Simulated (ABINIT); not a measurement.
Set up this calculation in ABINIT 10.8.3 (patched build), as the native input.

| Quantity | Value |
| --- | --- |
| Task | relaxation of cell and atoms |
| Functional | PBEsol |
| Potentials or basis | PseudoDojo NC SR PBEsol v0.4.1 standard |
| Cutoff | 1143 eV |
| k mesh | 7 × 7 × 7 |
| Occupations | fermi-dirac, width 0.05 eV |
| Spin | no spin polarisation |
| Cell freedom (optcell) | 2 |
| Cutoff smearing ecutsm (Ha) | 0.5 |
| Optimiser (ionmov) | 2 |
| Force stop (Ha/bohr) | 0.0005 |

The system is ZrTiN2.

```
Zr Ti N
1.0
     1.57391    0.90870    5.11815
    -1.57391    0.90870    5.11815
     0.00000   -1.81740    5.11815
Zr Ti N
1 1 2
Cartesian
  0.0000 0.0000 7.6772
  0.0000 0.0000 0.0000
  0.0000 0.0000 3.9357
  0.0000 0.0000 11.4187
```

The cell comes from a database or a generator and needn't be the stable form of this composition.

These files were run (other wordings do the same):

run.abi

```
# Pseudopotentials
pp_dirpath "./"
pseudos "Zr.upf, Ti.upf, N.upf"

# Structure
acell 3*1.0
rprim
     2.9742628588     1.7171914621     9.6719051742
    -2.9742628588     1.7171914621     9.6719051742
     0.0000000000    -3.4343829244     9.6719051742
ntypat 3
znucl 40 22 7
natom 4
typat 1 2 3 3
xcart
     0.0000000000    -0.0000000001    14.5078577613
     0.0000000000     0.0000000000     0.0000000000
     0.0000000000     0.0000000000     7.4374822970
     0.0000000000    -0.0000000001    21.5782332255
chkprim 0
chksymtnons 0
tolsym 1.0e-6

# Plane-wave basis
ecut 42.0

# k points
kptopt 1
ngkpt 7 7 7
nshiftk 1
shiftk 0.0 0.0 0.0

# Exchange and correlation
ixc -116133

# Bands and occupations
nband 21
occopt 3
tsmear 0.05 eV

# SCF cycle
nstep 100
tolvrs 1.0e-10

# Output
iomode 3
prtwf 0
prtden 0
prteig 0
prtebands 0
enunit 2

# Relaxation
ionmov 2
ntime 60
tolmxf 0.0005
optcell 2
dilatmx 1.08
ecutsm 0.5
```

Potentials or basis: PseudoDojo NC SR PBEsol v0.4.1 standard.

Run with:

```sh
$ mpirun --bind-to none -np 4 abinit run.abi > log 2>&1
```

It gave:

```json
{
 "Relaxed volume": "10.56 Å³/atom",
 "Relaxed cell": "a = 5.364 Å, b = 5.364 Å, c = 5.364 Å, α = 33.66°, β = 33.66°, γ = 33.66°",
 "Space group after relaxing (to 0.05 Å)": "R-3m (No. 166)",
 "Energy gained by relaxing": "13.8 meV/atom",
 "Ionic steps": "4",
 "Pressure after relaxing": "0.0 GPa",
 "Largest force after relaxing": "0.010 eV/Å",
 "Band gap on the k mesh": "none (metal or under the smearing width)",
 "Valence electrons inside the program's atomic spheres": "Zr 8.44; Ti 9.53; N 5.22"
}
```

Run time: 11 min on 4 MPI ranks on Arm Neoverse V2 (shared host), peak memory 0.8 GiB a rank.
